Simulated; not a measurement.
Input and command of a calculation (plane waves; scalar-relativistic PAW potentials unless the input names others):

```yaml
crystal:
  lattice:
    - [2.7292116485, 0.0, 0.0]
    - [-1.3646058242, 2.3635666199, 0.0]
    - [0.0, 0.0, 4.4220171842]
  atoms:
    - { symbol: Ir, position: [0.6666666667, 0.3333333333, 0.75] }
    - { symbol: Ir, position: [0.3333333333, 0.6666666667, 0.25] }
basis:
  ecutwfc: 500
kpoints:
  mp_grid: { grid: [18, 18, 10] }
  KSPACING: 400
hamiltonian:
  xc: r2scan
scf:
  occupations: { method: gaussian, width: 0.1 }
  max_iter: 100
output:
  forces: true
  eigenvalues: true
  stress: true
```

```bash
dft run input.yaml --threads 1 --pin off --max-ram 2560MiB --backend cpu --events-out ev --progress --plain --runs-dir out
```

Question: What will the program do with this input?

Answer: The program refuses it, because of a keyword of another program (kpoints.KSPACING: not typed → 400). Without that key it is accepted.

Abridged log:
```
Error: YAML parse error: error: line 13 column 3: unknown field `KSPACING`, expected one of mp_grid, list, band_path, initial_grid, further_shifts
  --> <input>:13:3
   |
11 | kpoints:
12 |   mp_grid: { grid: [18, 18, 10] }
13 |   KSPACING: 400
   |   ^ unknown field `KSPACING`, expected one of mp_grid, list, band_path, initial_grid, further_shifts
14 | hamiltonian:
15 |   xc: r2scan
   |
```